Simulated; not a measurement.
## TiS: levels along high-symmetry lines

```
CELL_PARAMETERS angstrom
3.26717 0.00000 0.00000
-1.63359 2.82945 0.00000
0.00000 0.00000 3.21706
ATOMIC_POSITIONS crystal
Ti 0.66667 0.33333 0.00000
S 0.00000 0.00000 0.50000
```

Atom numbers follow the list: Ti1, S2.

Structure from Materials Project entry mp-1018028 (possibly hypothetical), not relaxed further.

The calculation used DFT, PBEsol, all-electron LAPW, scalar-relativistic.

Numerical set-up: a Γ-centred 13×13×11 k mesh, Fermi–Dirac smearing of 0.05 eV, basis error target 0.25 meV/atom, no spin polarisation.

Points in fractions of the reciprocal vectors of this cell: Γ (0, 0, 0), M (0.5, 0, 0), K (0.333, 0.333, 0), A (0, 0, 0.5), L (0.5, 0, 0.5), H (0.333, 0.333, 0.5). The path joins them by straight lines in the order Γ–M–K–Γ–A–L–H–A–L; legs that retrace an earlier one aren't tabulated. Energies are in eV from the Fermi level.

Problem. List the levels at K between -8 and 1 eV.

Solution. -6.52, -5.87, -3.66, 0.05, 0.60.

Problem. List the levels at Γ between -8 and 1 eV.

Solution. -3.12 (×2), -2.70, -2.14.

Problem. List the levels at L between -8 and 1 eV.

Solution. -6.32, -6.19, -4.20, -0.62.

Problem. What is the band gap?

Solution. None at this level of theory (metallic, semimetallic, or a small gap that the functional closes).

The run behind this (2 atoms in its input) needed 27 s (wall time) on one thread of Intel Xeon Platinum 8488C (Sapphire Rapids), with a peak memory of 0.5 GiB. The command was `dft run input.yaml --threads 1 --pin off --max-ram 2048MiB --backend cpu --events-out ev --progress --plain --runs-dir out`. The host was shared with other jobs. The program was a development build.
